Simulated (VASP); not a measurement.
A run of VASP 6.6.1:

Contents of INCAR:

```
PREC = Accurate
ENCUT = 520
EDIFF = 1E-7
ISMEAR = -1
SIGMA = 0.05
LREAL = False
LASPH = True
NELM = 100
ALGO = Fast
ISIF = 2
LWAVE = False
LCHARG = False
LDIPOL = True
IDIPOL = 3
DIPOL = 0.5 0.5 0.500
GGA = PE
EFIELD = -0.3
LVHAR = True
LVACPOTAV = True
```

Contents of KPOINTS:

```
regular mesh
0
Gamma
  7 7 1
```

File POSCAR:

```
CdHgTe2
1.0
    4.6472614031      0.0000000000      0.0000000000
   -2.3236307016      4.0246464332      0.0000000000
    0.0000000000      0.0000000000     27.3231238976
Te Hg Cd
4 2 2
Direct
    0.6666666667      0.3333333333      0.2744927713
    0.0000000000      0.0000000000      0.4137030351
    0.3333333334      0.6666666667      0.5520361894
    0.6666666667      0.3333333333      0.6912464532
    0.0000000000      0.0000000000      0.3093440982
    0.6666666667      0.3333333333      0.5868875163
    0.3333333333      0.6666666667      0.4479638106
    0.0000000000      0.0000000000      0.7255072287
```

Potentials or basis: VASP PAW PBE potentials, release 64 (Te, Hg, Cd).

Launch:

```console
$ cat potpaw_PBE.64/Te/POTCAR potpaw_PBE.64/Hg/POTCAR potpaw_PBE.64/Cd/POTCAR > POTCAR
$ mpirun -np 1 vasp_std > vasp.out
```

Hardware: 1 thread of Intel(R) Xeon(R) Platinum 8488C (Sapphire Rapids) (shared host).

How long does it take, and how much memory?

Run time: 10 min on 1 thread of Intel(R) Xeon(R) Platinum 8488C (Sapphire Rapids), with other jobs on the host, peak memory 0.7 GiB. Counts: scf iterations 49, k points 8.
